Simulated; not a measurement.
# NbH: the cost of one run

Method: DFT PBE, scalar-relativistic, plane waves, PAW.

1 further run of the same task is left out (it didn't finish).

## (1) The system as given

Symmetry: I4/mmm, No. 139, tetragonal system. The conventional cell has a = 3.214 Å, b = 3.214 Å, c = 3.969 Å, α = 90.00°, β = 90.00°, γ = 90.00°. Around Nb (site symmetry 4/mmm) lie 6 H at 1.98 to 2.27 Å. Around H (site symmetry 4/mmm) lie 6 Nb at 1.98 to 2.27 Å.

Structure file:

```cif
data_structure
_symmetry_space_group_name_H-M 'P 1'
_symmetry_Int_Tables_number 1
_cell_length_a 3.0170
_cell_length_b 3.0170
_cell_length_c 3.0170
_cell_angle_alpha 115.632
_cell_angle_beta 115.632
_cell_angle_gamma 97.749
_cell_volume 20.50
loop_
_atom_site_label
_atom_site_type_symbol
_atom_site_fract_x
_atom_site_fract_y
_atom_site_fract_z
_atom_site_occupancy
Nb1 Nb 0.00000 0.00000 0.00000 1
H1 H 0.50000 0.50000 0.00000 1
```

The structure comes from the Materials Project (structure only).

## (2) A single atom displaced

What differs from the listed cell: atom 1 (Nb) moved by 0.05 Å.

File input.yaml:

```yaml
crystal:
  lattice:
    - [-1.606964, 1.606964, 1.984301]
    - [1.606964, -1.606964, 1.984301]
    - [1.606964, 1.606964, -1.984301]
  atoms:
    - { symbol: Nb, position: [-0.0119834758, -0.0170831544, -0.0119573307] }
    - { symbol: H, position: [0.5, 0.5, 0.0] }
basis:
  ecutwfc: 420
kpoints:
  mp_grid: { grid: [16, 16, 16] }
hamiltonian:
  xc: pbe
scf:
  occupations: { method: gaussian, width: 0.1 }
output:
  forces: true
  stress: true
  eigenvalues: true
```

The run is started by

```
> dft run input.yaml --threads 1 --pin off --max-ram 1331MiB --backend cpu --events-out ev --progress --plain --runs-dir out
```

**Question.** How long does this run take on 1 thread of an x86-64 CPU, shared host, and how much memory does it need?

About 81 s, with a peak of 0.9 GiB.
